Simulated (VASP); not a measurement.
# CaS: convergence, band structure

CaS, Fm-3m (no. 225), 2 atoms in the cell. LAK; PAW potentials Ca_sv, S (PBE set). VASP 6.6.1.

Wanted: band energies at the path's corners within 0.02 eV; smallest gap over path and mesh within 0.01 eV.

What the run is for: bands; Accuracy asked: standard; Route: KPOINTS_OPT.

Band energies at the path's corners: counted from the valence top.

POSCAR:
```
CaS
1.0
    0.0000000000      2.8430000000      2.8430000000
    2.8430000000      0.0000000000      2.8430000000
    2.8430000000      2.8430000000      0.0000000000
Ca S
1 1
Direct
    0.0000000000      0.0000000000      0.0000000000
    0.5000000000      0.5000000000      0.5000000000
```

The series start from Plane-wave cutoff (eV): 300; k-point mesh: 6 × 6 × 6; k points a path segment: 12; Electronic threshold (eV): 1e-6; Precision mode (PREC): Accurate; Bands in all (NBANDS): 20; Aspherical gradient terms in the spheres (LASPH): yes. Each series keeps the choices made before it, and each single choice may use up half of a tolerance.

## Plane-wave cutoff (eV)

| Plane-wave cutoff (eV) | Band energies at the path's corners, largest deviation (eV) | Smallest gap over path and mesh (eV) | Time (s) |
|---|---|---|---|
| 210 | 0.040 | 3.099 | 68 |
| 260 | 0.005 | 3.087 | 55 |
| 300 | 0.003 | 3.092 | 45 |
| 340 | 0.002 | 3.092 | 56 |
| 420 | 0.003 | 3.091 | 119 |
| 520 (reference) | 0.000 | 3.090 | 157 |

Chosen: 260, the loosest value from which every tighter one stays within half of the tolerance.

Taking the looser value saves no time here.

## k-point mesh

| k-point mesh | Band energies at the path's corners, largest deviation (eV) | Smallest gap over path and mesh (eV) | Time (s) |
|---|---|---|---|
| 2 × 2 × 2 | 0.219 | 2.883 | 39 |
| 3 × 3 × 3 | 0.034 | 3.057 | 42 |
| 4 × 4 × 4 | 0.007 | 3.081 | 48 |
| 6 × 6 × 6 | 0.000 | 3.087 | 55 |
| 7 × 7 × 7 | 0.001 | 3.087 | 56 |
| 8 × 8 × 8 (reference) | 0.000 | 3.087 | 68 |

Chosen: 6 × 6 × 6.

## Electronic threshold (eV)

| Electronic threshold (eV) | Band energies at the path's corners, largest deviation (eV) | Smallest gap over path and mesh (eV) | Time (s) |
|---|---|---|---|
| 0.001 | 0.024 | 3.076 | 31 |
| 0.0001 | 0.022 | 3.071 | 28 |
| 1e-5 | 0.000 | 3.087 | 45 |
| 1e-6 | 0.000 | 3.087 | 32 |
| 1e-7 (reference) | 0.000 | 3.087 | 45 |

Chosen: 1e-5.

Taking the looser value saves no time here.

## Precision mode (PREC)

| Precision mode (PREC) | Band energies at the path's corners, largest deviation (eV) | Smallest gap over path and mesh (eV) | Time (s) |
|---|---|---|---|
| SingleN | 0.066 | 3.107 | 18 |
| Normal | 0.014 | 3.074 | 17 |
| Accurate (reference) | 0.000 | 3.087 | 45 |

Chosen: Accurate; the one before it in the list is off by more than half of the tolerance.

## Bands in all (NBANDS)

| Bands in all (NBANDS) | Band energies at the path's corners, largest deviation (eV) | Smallest gap over path and mesh (eV) | Time (s) |
|---|---|---|---|
| 10 | 0.140 | 3.087 | 24 |
| 11 | 0.033 | 3.087 | 27 |
| 12 | 0.017 | 3.087 | 24 |
| 14 | 0.001 | 3.087 | 26 |
| 20 | 0.001 | 3.087 | 45 |
| 30 (reference) | 0.000 | 3.086 | 34 |

Chosen: 14.

## Aspherical gradient terms in the spheres (LASPH)

| Aspherical gradient terms in the spheres (LASPH) | Band energies at the path's corners, largest deviation (eV) | Smallest gap over path and mesh (eV) | Time (s) |
|---|---|---|---|
| yes | 0.000 | 3.087 | 26 |
| no | 0.005 | 3.085 | 17 |

Chosen: no, the fastest of those that stay within half of the tolerance.

Also changed on the way, by series that aren't shown: k points a path segment: 5.

## All choices together

| Input | Band energies at the path's corners, largest deviation (eV) | Smallest gap over path and mesh (eV) | Time (s) |
|---|---|---|---|
| the program's defaults (naive) | 0.015 | 3.076 | 10 |
| chosen settings | 0.007 | 3.085 | 17 |
| reference settings throughout | 0.000 | 3.090 | 566 |

The tolerance is met.

## The input

INCAR:
```
SYSTEM = CaS
ALGO = Normal ; EDIFF = 1E-5
EFERMI = MIDGAP ; ENCUT = 260
GGA_COMPAT = .FALSE. ; ISMEAR = 0
LASPH = .FALSE. ; LCHARG = .FALSE.
LMIXTAU = .TRUE. ; LREAL = .FALSE.
LWAVE = .FALSE. ; METAGGA = LAK
NBANDS = 14 ; NELM = 120
PREC = Accurate ; SIGMA = 0.03
```

KPOINTS:
```
Automatic mesh
0
Gamma
  6 6 6
  0 0 0
```

KPOINTS_OPT:
```
path GXWKGLUWLK,UX
5
line-mode
reciprocal
 0.0000000000  0.0000000000  0.0000000000  G
 0.5000000000  0.0000000000  0.5000000000  X

 0.5000000000  0.0000000000  0.5000000000  X
 0.5000000000  0.2500000000  0.7500000000  W

 0.5000000000  0.2500000000  0.7500000000  W
 0.3750000000  0.3750000000  0.7500000000  K

 0.3750000000  0.3750000000  0.7500000000  K
 0.0000000000  0.0000000000  0.0000000000  G

 0.0000000000  0.0000000000  0.0000000000  G
 0.5000000000  0.5000000000  0.5000000000  L

 0.5000000000  0.5000000000  0.5000000000  L
 0.6250000000  0.2500000000  0.6250000000  U

 0.6250000000  0.2500000000  0.6250000000  U
 0.5000000000  0.2500000000  0.7500000000  W

 0.5000000000  0.2500000000  0.7500000000  W
 0.5000000000  0.5000000000  0.5000000000  L

 0.5000000000  0.5000000000  0.5000000000  L
 0.3750000000  0.3750000000  0.7500000000  K

 0.6250000000  0.2500000000  0.6250000000  U
 0.5000000000  0.0000000000  0.5000000000  X
```

Commands:
```
cat potpaw_PBE.64/Ca_sv/POTCAR potpaw_PBE.64/S/POTCAR > POTCAR
mpirun -np 1 vasp_std > vasp.out
```

The chosen input took VASP 6.6.1 17 s on 1 core (Intel Xeon 6975P-C (Granite Rapids)), a shared host.

## An input that fails: fixed density asked without a density file (and a path of k points in place of the mesh)

VASP's message: ERROR: charge density could not be read from file CHGCAR for ICHARG>10.

Changes against the starting input:
```
- NELM = 120
+ NELM = 75
+ ICHARG = 11
```
